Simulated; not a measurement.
Geometry optimisation: input, command and trajectory.

```yaml
crystal:
  lattice:
    - [0.0, 4.1702213914, 4.1702213914]
    - [4.1702213914, 0.0, 4.1702213914]
    - [4.1702213914, 4.1702213914, 0.0]
  atoms:
    - { symbol: K, position: [0.25, 0.25, 0.25] }
    - { symbol: K, position: [0.75, 0.75, 0.75] }
    - { symbol: Na, position: [0.5, 0.5, 0.5] }
    - { symbol: Cr, position: [0.0, 0.0, 0.0], spin: 2.67 }
    - { symbol: F, position: [0.7698481344, 0.2301518656, 0.2301518656] }
    - { symbol: F, position: [0.2301518656, 0.7698481344, 0.2301518656] }
    - { symbol: F, position: [0.2301518656, 0.7698481344, 0.7698481344] }
    - { symbol: F, position: [0.7698481344, 0.2301518656, 0.7698481344] }
    - { symbol: F, position: [0.2301518656, 0.2301518656, 0.7698481344] }
    - { symbol: F, position: [0.7698481344, 0.7698481344, 0.2301518656] }
basis:
  ecutwfc: 420
kpoints:
  mp_grid: { grid: [6, 6, 6] }
hamiltonian:
  xc: pbe
  hubbard: { sites: [{ species: Cr, l: d, u_eff: 3.7 }] }
scf:
  occupations: { method: gaussian, width: 0.02 }
output:
  forces: true
  stress: true
  eigenvalues: true
  populations: true
magnetization:
  spin_polarized: true
relax:
  adjacent_minimum: "off"
  f_tol: 0.01
  max_steps: 30
```

```bash
dft run input.yaml --threads 2 --pin off --max-ram 5120MiB --backend cpu --events-out ev --progress --plain --runs-dir out
```

These are results of DFT PBE+U, scalar-relativistic, plane waves, PAW, not measurements.

The volume is held at 0.97 times that of the relaxed cell.

Of 4 frames 3 are shown, positions in Å and forces in eV/Å; the SCF threshold varies from step to step.

```xyz
10
Lattice="0.0000 4.1702 4.1702 4.1702 0.0000 4.1702 4.1702 4.1702 0.0000" Properties=species:S:1:pos:R:3:forces:R:3 pbc="T T T" step=1 free_energy_over_end_meV_per_atom=0.91
K     2.0851    2.0851    2.0851    0.0000    0.0000    0.0000
K     6.2553    6.2553    6.2553    0.0000    0.0000    0.0000
Na    4.1702    4.1702    4.1702    0.0000    0.0000    0.0000
Cr    0.0000    0.0000    0.0000    0.0000    0.0000    0.0000
F     1.9196    4.1702    4.1702    0.2508    0.0000    0.0000
F     4.1702    1.9196    4.1702    0.0000    0.2508    0.0000
F     6.4209    4.1702    4.1702   -0.2508    0.0000    0.0000
F     4.1702    6.4209    4.1702    0.0000   -0.2508    0.0000
F     4.1702    4.1702    1.9196    0.0000    0.0000    0.2508
F     4.1702    4.1702    6.4209    0.0000    0.0000   -0.2508
10
Lattice="0.0000 4.1702 4.1702 4.1702 0.0000 4.1702 4.1702 4.1702 0.0000" Properties=species:S:1:pos:R:3:forces:R:3 pbc="T T T" step=2 free_energy_over_end_meV_per_atom=0.17
K     2.0851    2.0851    2.0851    0.0000    0.0000    0.0000
K     6.2553    6.2553    6.2553    0.0000    0.0000    0.0000
Na    4.1702    4.1702    4.1702    0.0000    0.0000    0.0000
Cr    0.0000    0.0000    0.0000    0.0000    0.0000    0.0000
F     1.9265    4.1702    4.1702    0.1060    0.0000    0.0000
F     4.1702    1.9265    4.1702    0.0000    0.1060    0.0000
F     6.4140    4.1702    4.1702   -0.1060    0.0000    0.0000
F     4.1702    6.4140    4.1702    0.0000   -0.1060    0.0000
F     4.1702    4.1702    1.9265    0.0000    0.0000    0.1060
F     4.1702    4.1702    6.4140    0.0000    0.0000   -0.1060
10
Lattice="0.0000 4.1702 4.1702 4.1702 0.0000 4.1702 4.1702 4.1702 0.0000" Properties=species:S:1:pos:R:3:forces:R:3 pbc="T T T" step=4 free_energy_over_end_meV_per_atom=0.00
K     2.0851    2.0851    2.0851    0.0000    0.0000    0.0000
K     6.2553    6.2553    6.2553    0.0000    0.0000    0.0000
Na    4.1702    4.1702    4.1702    0.0000    0.0000    0.0000
Cr    0.0000    0.0000    0.0000    0.0000    0.0000    0.0000
F     1.9316    4.1702    4.1702    0.0021    0.0000    0.0000
F     4.1702    1.9316    4.1702    0.0000    0.0021    0.0000
F     6.4089    4.1702    4.1702   -0.0021    0.0000    0.0000
F     4.1702    6.4089    4.1702    0.0000   -0.0021    0.0000
F     4.1702    4.1702    1.9316    0.0000    0.0000    0.0021
F     4.1702    4.1702    6.4089    0.0000    0.0000   -0.0021
```

The state reached may not be the lowest one. The cell holds one magnetic atom, so it can only be ferromagnetic; an antiferromagnetic order may lie lower.

The PBE+U relaxation behind this (10 atoms in its input) took 85 s on 2 threads (processor not recorded). The program was a development build.
